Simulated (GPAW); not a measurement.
# ZrSe2 (P-3m1) in GPAW: further runs

One crystal, ZrSe2, is run at these levels: PBE, BLYP; tasks: single point, relaxation of cell and atoms.

Program: GPAW 26.7.0. These are calculated values, not measurements. Logs are shortened: lines on timing, memory, paths and dates and some standing lists are left out, and cuts for length are marked. The log counts tension as positive stress, the text compression.

**1. The crystal as given**

Symmetry: P-3m1, No. 164, trigonal system. The conventional cell has a = 3.798 Å, b = 3.798 Å, c = 6.192 Å, α = 90.00°, β = 90.00°, γ = 120.00°. Around Zr (site symmetry -3m) lie 6 Se at 2.68 Å. Se (site symmetry 3m) has 3 Zr at 2.68 Å as nearest neighbours.

**2. Single point, PBE**

File run.py:

```python
from ase.dft.bandgap import bandgap
from ase.io import read, write
from ase.units import GPa
from gpaw import GPAW, PW

atoms = read('POSCAR')

calc = GPAW(mode=PW(600),
            xc='PBE',
            kpts={'size': (8, 8, 5), 'gamma': True},
            occupations={'name': 'methfessel-paxton', 'order': 0, 'width': 0.028999999999999998},
            nbands=24,
            convergence={'density': 1e-05, 'energy': 1e-05},
            maxiter=150,
            txt='gpaw.txt')
atoms.calc = calc
energy = atoms.get_potential_energy()
forces = atoms.get_forces()
stress = atoms.get_stress()
calc.write('gs.gpw')
write('result.traj', atoms)
print(f'Energy: {energy:.6f} eV')
print('Forces (eV/A):')
print(forces.round(4))
print('Stress (GPa):', (stress / GPa).round(3))
print('Fermi level:', round(calc.get_fermi_level(), 4), 'eV')
print(f'Gap: {bandgap(calc)[0]:.4f} eV, direct: {bandgap(calc, direct=True)[0]:.4f} eV')
```

File POSCAR:

```
ZrSe2
1.0
    3.7980000000      0.0000000000      0.0000000000
   -1.8990000000      3.2891644836      0.0000000000
    0.0000000000      0.0000000000      6.1920000000
Zr Se
1 2
Direct
    0.0000000000      0.0000000000      0.0000000000
    0.6666666667      0.3333333333      0.7500000000
    0.3333333333      0.6666666667      0.2500000000
```

Potentials or basis: GPAW PAW data sets (gpaw-data 1.2.1), pw.

Run with:

```sh
$ OMP_NUM_THREADS=1 python run.py
```

gpaw.txt:

```text
__  _  _
 | _ |_)|_||  |
 |__||  | ||/\| - 26.7.0

Input parameters:
  mode=PW(ecut=600.0),
  convergence={'density': 1e-05, 'energy': 1e-05},
  kpts=MonkhorstPack(size=(8, 8, 5), gamma=True),
  maxiter=150,
  nbands=24,
  occupations=Occupations(name='methfessel-paxton', order=0, width=0.028999999999999998),
  xc=XC(name='PBE')

Diagonalizing LCAO Hamiltonian
Converting LCAO to pw mode

            Se

        Se

       Zr

Atoms  # Å, Bohr magnetons
|   | symbol |         x |        y |        z |    initial magnetic moments |
|---|--------|-----------|----------|----------|-----------------------------|
| 0 |     Zr |  0.000000 | 0.000000 | 0.000000 | ( 0.0000,  0.0000,  0.0000) |
| 1 |     Se |  1.899000 | 1.096388 | 4.644000 | ( 0.0000,  0.0000,  0.0000) |
| 2 |     Se | -0.000000 | 2.192776 | 1.548000 | ( 0.0000,  0.0000,  0.0000) |

Unit cell  # Å
| periodic |         x |        y |        z |  lengths |     angles |
|----------|-----------|----------|----------|----------|------------|
|      yes |  3.798000 | 0.000000 | 0.000000 | 3.798000 |  90.000000 |
|      yes | -1.899000 | 3.289164 | 0.000000 | 3.798000 |  90.000000 |
|      yes |  0.000000 | 0.000000 | 6.192000 | 6.192000 | 120.000000 |

Number of symmetries: 12
Symmetry operations  # r_c * U_cc + t_c -> r_c
|    | kind |            matrix            |
|----|------|------------------------------|
|  0 |  σ   |  1, 1, 0,  0,-1, 0,  0, 0, 1 |
|  1 |  S6  |  1, 1, 0, -1, 0, 0,  0, 0,-1 |
|  2 |  E   |  1, 0, 0,  0, 1, 0,  0, 0, 1 |
|  3 |  C2  |  1, 0, 0, -1,-1, 0,  0, 0,-1 |
|  4 |  C2  |  0, 1, 0,  1, 0, 0,  0, 0,-1 |
|  5 |  C3  |  0, 1, 0, -1,-1, 0,  0, 0, 1 |
|  6 |  S6  |  0,-1, 0,  1, 1, 0,  0, 0,-1 |
|  7 |  σ   |  0,-1, 0, -1, 0, 0,  0, 0, 1 |
|  8 |  σ   | -1, 0, 0,  1, 1, 0,  0, 0, 1 |
|  9 |  i   | -1, 0, 0,  0,-1, 0,  0, 0,-1 |
| 10 |  C3  | -1,-1, 0,  1, 0, 0,  0, 0, 1 |
| 11 |  C2  | -1,-1, 0,  0, 1, 0,  0, 0,-1 |

BZ-sampling:
  Number of BZ points: 320
  Number of IBZ points: 40

  Monkhorst-Pack size: [8, 8, 5]
  Monkhorst-Pack shift: [0.0625, 0.0625, 0.0]

K-points  # in reciprocal-cell coordinates
|     |                                coordinates |     weight |
|-----|--------------------------------------------|------------|
|   0 | (  0.00000000,   0.00000000,   0.00000000) | 0.00312500 |
|   1 | (  0.00000000,   0.00000000,   0.20000000) | 0.00625000 |
|   2 | (  0.00000000,   0.00000000,   0.40000000) | 0.00625000 |
|   3 | (  0.12500000,   0.00000000,  -0.40000000) | 0.01875000 |
|   4 | (  0.12500000,   0.00000000,  -0.20000000) | 0.01875000 |
|   5 | (  0.12500000,   0.00000000,   0.00000000) | 0.01875000 |
|   6 | (  0.12500000,   0.00000000,   0.20000000) | 0.01875000 |
|   7 | (  0.12500000,   0.00000000,   0.40000000) | 0.01875000 |
|   8 | (  0.25000000,  -0.12500000,   0.00000000) | 0.01875000 |
|   9 | (  0.25000000,  -0.12500000,   0.20000000) | 0.03750000 |
| ... |                                            |            |
|  39 | (  0.50000000,   0.50000000,   0.40000000) | 0.01875000 |

Plane wave coefficients: 2611
Cutoff: 600.0 eV

Spin-components: 1 (collinear spins)
Bands:           24
Projectors:      16
Spin-degeneracy: 2
Datatype:        complex128

Parallelization:
  kpt:    1
  domain: 1
  band:   1

Density:
  Valence electrons: 24.0
  Components: 1
  Grid points: [24 24 35]
  Charge: 0.0  # |e|

Potential:
  Grid points: [24 24 35]

species:
  Zr:
    name:    Zirconium
    Z:       40.0
    valence: 12
    core:    28
    charge:  0.0  # [|e|]
    compensation charges:
      type: gauss
      rc: 0.40  # [Å]
      lmax: 2
    cutoffs:
      filter: 2.39  # [Å]
      core: 1.59  # [Å]
    projectors
    | kind |    occ | energy [eV] | rcut [Å] |
    |------|--------|-------------|----------|
    |   4s |  2.000 |     -54.478 |    1.323 |
    |   5s |  2.000 |      -4.438 |    1.323 |
    |   4p |  6.000 |     -32.467 |    1.334 |
    |   5p |  0.000 |      -1.470 |    1.334 |
    |   4d |  2.000 |      -3.600 |    1.244 |
    |    d |        |      23.611 |    1.244 |

    Using partial waves for Zr as LCAO basis

  Se:
    name:    Selenium
    Z:       34.0
    valence: 6
    core:    28
    charge:  0.0  # [|e|]
    compensation charges:
      type: gauss
      rc: 0.27  # [Å]
      lmax: 2
    cutoffs:
      filter: 1.77  # [Å]
      core: 2.67  # [Å]
    projectors
    | kind |    occ | energy [eV] | rcut [Å] |
    |------|--------|-------------|----------|
    |   4s |  2.000 |     -17.277 |    0.847 |
    |   4p |  4.000 |      -6.512 |    1.005 |
    |    s |        |       9.935 |    0.847 |
    |    p |        |      20.699 |    1.005 |
    |    d |        |       0.000 |    0.847 |

    Using partial waves for Se as LCAO basis

Reference energy: -230100.635496  # eV

eigensolver:
  PPCG
  Converge bands: occupied
  niter=2

density mixing:
  MSR1-Mixer
  Pratt-step length: 0.05
  Maximum mixing coefficient: 0.75
  Old densities: 10
  SVD Regularization: 0.005
  Good broyden scale: 1.0
  Trust region scale: 1.0
  Backstep threshold: 4.0
  History deletion threshold: 6.0
  Fourier metric: weight=20.0, sigma=0.015

occupation numbers:
  Methfessel-Paxton:
    width: 0.0290  # eV
    order: 0

poisson solver:
  ecut: 4800.0  # eV

xc functional:
  name: PBE with 2 nearest neighbor stencil

convergence criteria:
[... 6 lines left out ...]
|iter     | |      energy | eigst |  dens |
|---------|-|-------------|-------|-------|
|iter:   1| |  -18.863790 | +0.06 |       |
|iter:   2| |  -18.764515 | -1.91 | -1.10 |
|iter:   3| |  -18.460198 | -1.53 | -1.14 |
|iter:   4| |  -18.463614 | -2.39 | -1.62 |
|iter:   5| |  -18.460115 | -3.05 | -1.91 |
|iter:   6| |  -18.458195 | -3.52 | -2.11 |
|iter:   7| |  -18.458210 | -5.37 | -3.27 |
|iter:   8| |  -18.458212c| -6.49 | -3.69 |
|iter:   9| |  -18.458212c| -7.55c| -4.46 |
|iter:  10| |  -18.458212c| -8.57c| -5.44c|

Converged in 10 steps
Energy contributions relative to reference atoms: (reference = -230100.635496)

Energy contributions:
  Kinetic:          24.266876
  Coulomb:         -26.465815
  Zero:              0.280494
  External:          0.000000
  Xc:              -16.539768
  Entropy:          -0.000000
  Spinorbit:         0.000000
  ----------------------------
  Free energy:     -18.458212
  Extrapolated:    -18.458212

dipole moment: (-6.929340, -12.001969, -22.594247)  # |e|*Ang

Fermi level: 5.829
Eigenvalues  # (at kpt = [0.000, 0.000, 0.000])
| band index |      eig [eV] | occ [0-2] |
|------------|---------------|-----------|
|          0 |       -43.854 |     2.000 |
|        ... |               |           |
|          4 |        -7.580 |     2.000 |
|          5 |        -6.324 |     2.000 |
|          6 |         0.951 |     2.000 |
|          7 |         2.896 |     2.000 |
|          8 |         2.896 |     2.000 |
|          9 |         5.563 |     2.000 |
[... 8 lines left out ...]
|         18 |        10.687 |     0.000 |
|         19 |        14.587 |     0.000 |
|        ... |               |           |
|         23 |        18.568 |     0.000 |

Gap: 0.412 eV
Transition (v -> c):
  (s=0, k=0, n=11, [0.00, 0.00, 0.00]) -> (s=0, k=39, n=12, [0.50, 0.50, 0.40])
Direct/indirect transitions are different
Direct gap: 1.052 eV
Transition at: (s=0, k=0, n=11, [0.00, 0.00, 0.00])

Forces  # eV/Ang
|        x |       y |        z |
|----------|---------|----------|
| -0.00000 | 0.00000 |  0.00000 |  # Zr   0
|  0.00000 | 0.00000 | -0.25855 |  # Se   1
| -0.00000 | 0.00000 |  0.25855 |  # Se   2

Stress tensor  # eV/Ang^3
|         x |         y |         z |
|-----------|-----------|-----------|
| -0.007016 |  0.000000 |  0.000000 |
|  0.000000 | -0.007016 |  0.000000 |
|  0.000000 |  0.000000 | -0.017866 |

# Writing to gs.gpw (mode='')
```

stdout:

```text
Energy: -18.458212 eV
Forces (eV/A):
[[-0.      0.      0.    ]
 [ 0.      0.     -0.2586]
 [-0.      0.      0.2586]]
Stress (GPa): [-1.124 -1.124 -2.862  0.     0.     0.   ]
Fermi level: 5.8291 eV
Gap: 0.4116 eV, direct: 1.0524 eV
```

It took 33 s on 1 thread of Intel Xeon Platinum 8375C at 2.90GHz (Ice Lake), shared host; peak memory 0.22 GiB.

Results:

```
Free energy            : -18.4582 eV
Pressure               : 1.7 GPa
Largest force          : 0.259 eV/Å
Band gap on the k mesh : 0.41 eV, indirect (least direct gap 1.05 eV)
```

Forces on the atoms (eV/Å):
```
Zr   0.000  0.000  0.000
Se   0.000  0.000 -0.259
Se   0.000  0.000  0.259
```

Stress tensor (GPa, compression positive):
```
1.12 0.00 0.00
0.00 1.12 0.00
0.00 0.00 2.86
```

Levels at points of the mesh, in eV from the valence-band top:
| k point | band 9 | band 10 | band 11 | band 12 | band 13 | band 14 | band 15 | band 16 |
| --- | --- | --- | --- | --- | --- | --- | --- | --- |
| (0.00, 0.00, 0.00) | -2.72 | -0.06 | -0.06 | 0.00 | 1.05 | 1.05 | 1.59 | 4.34 |
| (0.50, 0.50, 0.00) | -2.66 | -2.50 | -2.13 | -1.36 | 0.58 | 2.51 | 2.85 | 4.86 |

Caveat: an odd mesh through Γ misses points on the zone boundary, where band edges often lie; this functional lacks dispersion, which binds the layers, so the pressure and a relaxed spacing across them are unreliable.

(Continued in part 2 of 2.)
